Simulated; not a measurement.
Relaxation of KP

The calculation used DFT PBE, scalar-relativistic, plane waves, PAW. Run with 420 eV cutoff, 14×14×8 k-mesh, Gaussian smearing of 0.10 eV, no spin polarisation.

What was changed in NaBi: Bi → P, Na → K on all its sites, cell and atoms relaxed.

Command:

```bash
dft run input.yaml --threads 1 --pin off --max-ram 1331MiB --backend cpu --events-out ev --progress --plain --runs-dir out
```

Input:

```yaml
crystal:
  lattice:
    - [3.0131216269, 0.0, 0.0]
    - [0.0, 3.0131216269, 0.0]
    - [0.0, 0.0, 5.0335351595]
  atoms:
    - { symbol: K, position: [0.5, 0.5, 0.5] }
    - { symbol: P, position: [0.0, 0.0, 0.0] }
basis:
  ecutwfc: 420
kpoints:
  mp_grid: { grid: [14, 14, 8] }
hamiltonian:
  xc: pbe
scf:
  occupations: { method: gaussian, width: 0.1 }
output:
  forces: true
  stress: true
  eigenvalues: true
relax:
  adjacent_minimum: "off"
  f_tol: 0.01
  max_steps: 60
  cell: { stress_tol: 0.1 }
```

F is the free energy. Steps run on the plane waves of an earlier cell, but the last one, and at times one on the way, on a freshly chosen basis, so a repeated geometry can differ a little in energy.

Steps:

| step | F − F(1) (eV) | largest force component (eV/Å) | V (Å³/atom) | P (GPa) |
| --- | --- | --- | --- | --- |
| 1 | 0.0000 | 0.000 | 22.849 | 0.22 |
| 2 | -0.0007 | 0.000 | 22.959 | 0.15 |
| 3 | -0.0008 | 0.000 | 23.102 | -0.01 |
| 4 | -0.0009 | 0.000 | 23.102 | -0.01 |

Relaxed structure:

```yaml
crystal:
  lattice:
    - [3.03425, 0.00000, 0.00000]
    - [0.00000, 3.03425, 0.00000]
    - [0.00000, 0.00000, 5.01860]
  atoms:
    - { symbol: K, position: [0.50000, 0.50000, 0.50000] }
    - { symbol: P, position: [0.00000, 0.00000, 0.00000] }
```

It takes space group P4/mmm (No. 123, tetragonal). The conventional cell has a = 3.034 Å, b = 3.034 Å, c = 5.019 Å, α = 90.00°, β = 90.00°, γ = 90.00°. K (site symmetry 4/mmm) is surrounded by 4 K at 3.03 Å and 8 P at 3.30 Å. P (site symmetry 4/mmm) is surrounded by 4 P at 3.03 Å and 8 K at 3.30 Å.

The run converged. The run took of the order of 40 core-seconds.